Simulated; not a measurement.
InTe: relaxation of cell and atoms with PBE+D4

InTe:

```
CELL_PARAMETERS angstrom
0.00000 3.08000 3.08000
3.08000 0.00000 3.08000
3.08000 3.08000 0.00000
ATOMIC_POSITIONS crystal
Te 0.50000 0.50000 0.50000
In 0.00000 0.00000 0.00000
```

| Item | Value |
| --- | --- |
| Program | unnamed code |
| Task | relaxation of cell and atoms |
| Functional | PBE |
| Dispersion | D4 |
| Potentials or basis | built-in PAW |
| Cutoff | 420 eV (not typed: the program's choice for these potentials) |
| k mesh | 8 × 8 × 8 |
| Occupations | fermi-dirac, width 0.05 eV |
| Spin | no spin polarisation |

| Item | Value |
| --- | --- |
| Relaxed volume | 29.67 Å³/atom |
| Relaxed cell | a = 4.378 Å, b = 4.378 Å, c = 4.378 Å, α = 60.00°, β = 60.00°, γ = 60.00° |
| Space group after relaxing (to 0.05 Å) | Fm-3m (No. 225) |
| Energy gained by relaxing | 1.0 meV/atom |
| Ionic steps | 4 |
| Pressure after relaxing | 0.0 GPa |

Step by step:
| step | energy change (eV) | largest force (eV/Å) | volume (Å³) |
| --- | --- | --- | --- |
| 1 | 0.0000 | 0.0000 | 58.44 |
| 2 | -0.0015 | 0.0000 | 59.66 |
| 3 | -0.0018 | 0.0000 | 59.34 |
| 4 | -0.0020 | 0.0000 | 59.34 |

Final structure:
```xyz
2
Lattice="0.0000 3.0958 3.0958 3.0958 0.0000 3.0958 3.0958 3.0958 0.0000" Properties=species:S:1:pos:R:3 pbc="T T T"
Te    3.0958    3.0958    3.0958
In    0.0000    0.0000    0.0000
```

Wall time 2.8 s on 2 threads of Arm Neoverse V2 (shared host), peak memory 0.35 GiB.

Caveat: the plane-wave basis is chosen anew once the cell has moved, so the energies of steps on either side of that aren't comparable. Zero-point motion and thermal expansion aren't in these numbers.
